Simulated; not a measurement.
**LiBr: elastic constants with BPBE**

Crystal: LiBr.

```
CELL_PARAMETERS angstrom
0.00000 2.78685 2.78685
2.78685 0.00000 2.78685
2.78685 2.78685 0.00000
ATOMIC_POSITIONS crystal
Br 0.50000 0.50000 0.50000
Li 0.00000 0.00000 0.00000
```

The cell isn't the ideal one: volume scaled by 1.04.

* Program: an electronic-structure code
* Task: elastic constants
* Functional: BPBE
* Potentials or basis: built-in PAW
* Cutoff: 420 eV (not typed: the program's choice for these potentials)
* k mesh: 6 × 6 × 6
* Occupations: fixed
* Spin: spin-orbit coupling, no magnetisation
* Atoms under strain: clamped

```yaml
Pressure: -0.3 GPa
Band_gap_on_the_k_mesh: 4.66 eV, direct
Clamped-ion_elastic_constants_C11_C12_C44: 36, 15, 18 GPa
Voigt_bulk_modulus: 22 GPa
```

Levels at points of the mesh, in eV from the valence-band top:
| k point | band 6 | band 7 | band 8 | band 9 | band 10 | band 11 | band 12 | band 13 | band 14 | band 15 |
| --- | --- | --- | --- | --- | --- | --- | --- | --- | --- | --- |
| (0.00, 0.00, 0.00) | -0.54 | 0.00 | 0.00 | 0.00 | 0.00 | 4.66 | 4.66 | 10.31 | 10.31 | 10.31 |
| (0.00, 0.00, -0.50) | -2.90 | -0.59 | -0.59 | -0.25 | -0.25 | 5.49 | 5.49 | 8.03 | 8.03 | 8.04 |
| (0.00, -0.50, -0.50) | -2.89 | -1.36 | -1.36 | -1.09 | -1.09 | 6.10 | 6.10 | 7.02 | 7.02 | 11.19 |

Elastic tensor in Voigt notation (GPa, ions clamped, in the Cartesian axes of the cell as first typed):
```
36 15 15  0  0  0
15 36 15  0  0  0
15 15 36  0  0  0
 0  0  0 18  0  0
 0  0  0  0 18  0
 0  0  0  0  0 18
```

It took 13 s on 1 thread of Arm Neoverse V2, with other jobs on the host, peak memory 0.38 GiB.

Caveat: the PAW data sets come from PBE, with cores solved anew for the run's functional, which leaves a small shift of forces and pressure.
